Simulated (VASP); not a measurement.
CsI: single point with LDA

The system is CsI.

```
Cs I
1.0
     5.52542    0.00000    0.00000
     0.00000    7.83305    0.00000
     0.00000    0.00000    5.49137
Cs I
2 2
Direct
  0.00000 0.00000 0.24182
  0.50000 0.50000 0.75818
  0.00000 0.50000 0.26235
  0.50000 0.00000 0.73765
```

The cell comes from a database or a generator and needn't be the stable form of this composition.

```json
{
 "Program": "VASP 6.6.1",
 "Task": "single point",
 "Functional": "LDA",
 "Potentials or basis": "VASP PAW LDA potentials, release 64 (Cs_sv, I)",
 "Cutoff": "520 eV",
 "k mesh": "4 × 4 × 4",
 "Occupations": "gaussian, width 0.1 eV",
 "Spin": "no spin polarisation"
}
```

| Item | Value |
| --- | --- |
| Pressure | -1.2 GPa |
| Largest force | 0.025 eV/Å |
| Band gap on the k mesh | 3.54 eV |

Forces on the atoms (eV/Å):
```
Cs   0.000  0.000  0.002
Cs   0.000  0.000 -0.002
I    0.000  0.000 -0.025
I    0.000  0.000  0.025
```

Stress tensor (GPa, compression positive):
```
-1.23  0.00  0.00
 0.00 -1.29  0.00
 0.00  0.00 -1.20
```

Levels at points of the mesh, in eV from the valence-band top:
| k point | band 14 | band 15 | band 16 | band 17 | band 18 | band 19 |
| --- | --- | --- | --- | --- | --- | --- |
| (0.00, 0.00, 0.00) | -0.01 | -0.01 | 0.00 | 3.54 | 4.23 | 5.44 |
| (0.50, 0.00, 0.00) | -0.33 | -0.19 | -0.19 | 5.41 | 5.41 | 5.55 |
| (0.00, 0.50, 0.00) | -0.08 | -0.07 | -0.07 | 4.59 | 4.59 | 4.70 |
| (0.50, 0.50, 0.00) | -0.35 | -0.34 | -0.34 | 5.56 | 5.56 | 6.08 |
| (0.00, 0.00, 0.50) | -0.33 | -0.23 | -0.15 | 5.42 | 5.43 | 5.48 |
| (0.50, 0.00, 0.50) | -0.11 | -0.11 | -0.11 | 4.23 | 4.23 | 5.60 |
| (0.00, 0.50, 0.50) | -0.36 | -0.35 | -0.35 | 5.56 | 5.56 | 6.09 |
| (0.50, 0.50, 0.50) | -0.24 | -0.23 | -0.23 | 5.44 | 5.44 | 5.45 |

Wall time 3.1 min on 1 thread of AMD EPYC 7R43 64-Core Processor (Zen 3) (shared host), peak memory 0.29 GiB.

Caveat: spin-orbit coupling is left out, which moves the levels of the heavy elements. A k mesh can miss the band edges.
